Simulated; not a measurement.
A 5-atom cell of SrZn2N2 (P-3m1) from a materials database, relaxed with r2SCAN, was run in a plane-wave code under altered settings. All numbers are computed, without spin polarisation but where a row says otherwise.

```xyz
5
Lattice="3.5274 0.0000 0.0000 -1.7637 3.0548 0.0000 0.0000 0.0000 6.2243" Properties=species:S:1:pos:R:3 pbc="T T T"
Sr    0.0000    0.0000    3.1122
Zn    1.7637    1.0183    0.8005
Zn    0.0000    2.0365    5.4238
N     1.7637    1.0183    4.8353
N     0.0000    2.0365    1.3890
```

The base run's other keys:
```yaml
kpoints:
  mp_grid: { grid: [6, 6, 4] }
hamiltonian:
  xc: pbesol
scf:
  occupations: { method: fixed }
  n_extra_bands: 5
```

It takes 8 iterations with 1299 plane waves at 420 eV and 24 k points, and leaves a mean stress of -2.12 GPa. The gap over this mesh is 0.505 eV. It ran on 4 threads of Arm Neoverse N1, on a shared host.

Outcomes, with energy and stress as changes against the base:
```
                               setting            outcome  ΔF (meV/atom)  Δ mean stress (GPa)  gap on the mesh (eV)  iterations  wall time
scf.occupations: methfessel_paxton 0.2          converged           +0.1                 0.00                 0.505           8      1.6 s
     scf.occupations: fermi_dirac 0.05          converged            0.0                 0.00                 0.505           8      1.6 s
                      basis.xc_grid: 3          converged            0.0                 0.00                 0.505           8      1.7 s
          hamiltonian.dispersion: d3bj          converged           -292                -3.56                 0.505           8      1.7 s
           scf.eigensolver.kind: dense            cut off              –                    –                     –           3       66 s
      scf.mixing.preconditioner: resta          converged            0.0                 0.00                 0.505           8      1.7 s
                  scf.n_extra_bands: 0          converged            0.0                 0.00                 0.505           8      1.7 s
                      basis.xc_grid: 1          converged            0.0                 0.00                 0.505           8      1.7 s
                    basis.ecutwfc: 250  converged, warned           +826                -1.01                 0.530           8        1 s
  scf.convergence.dr2_threshold: 1e-12          converged            0.0                 0.00                 0.505          12        2 s
    scf.occupations: fermi_dirac 0.001          converged            0.0                 0.00                 0.505           8      1.8 s
                   basis.ecutwfc: -100            refused              –                    –                     –           –     0.15 s
                    basis.ecutwfc: 120  converged, warned         +38907               -32.09                 0.098          10     0.76 s
```
A dash marks a value that wasn't obtained or can't be compared. «Cut off» means the job's short time limit, which needn't be the setting's fault. Stress is positive in compression. The base took 1.7 s.

- hamiltonian.dispersion: d3bj. The free energy moves by -292 meV an atom, the mean stress by -3.56 GPa and the gap on the mesh by 0.000 eV (to 0.505). A pairwise correction adds to energy, forces and stress after the SCF and leaves the bands alone.
- scf.eigensolver.kind: dense. It was cut off at its time limit, after 3 iterations (the base needs 8).
- basis.ecutwfc: 250. 599 plane waves in place of 1299. The free energy moves by +826 meV an atom, the mean stress by -1.01 GPa and the gap on the mesh by +0.024 eV (to 0.530). The basis is too small: these are errors of the cutoff. Warned: cutoff below recommended.
- basis.ecutwfc: -100. The program doesn't start. Error: invalid value for `basis.ecutwfc`: must be finite and > 0; got -100 eV
- basis.ecutwfc: 120. 209 plane waves in place of 1299. The free energy moves by +38907 meV an atom, the mean stress by -32.09 GPa and the gap on the mesh by -0.407 eV (to 0.098). The basis is too small: these are errors of the cutoff. Warned: cutoff below recommended, metallic iterate.

Within 1 meV an atom, 0.1 GPa and 0.005 eV of the base stay: scf.occupations: methfessel_paxton 0.2; scf.occupations: fermi_dirac 0.05; basis.xc_grid: 3; scf.mixing.preconditioner: resta; scf.n_extra_bands: 0; basis.xc_grid: 1; scf.convergence.dr2_threshold: 1e-12; scf.occupations: fermi_dirac 0.001.

Spin-orbit coupling is left out.
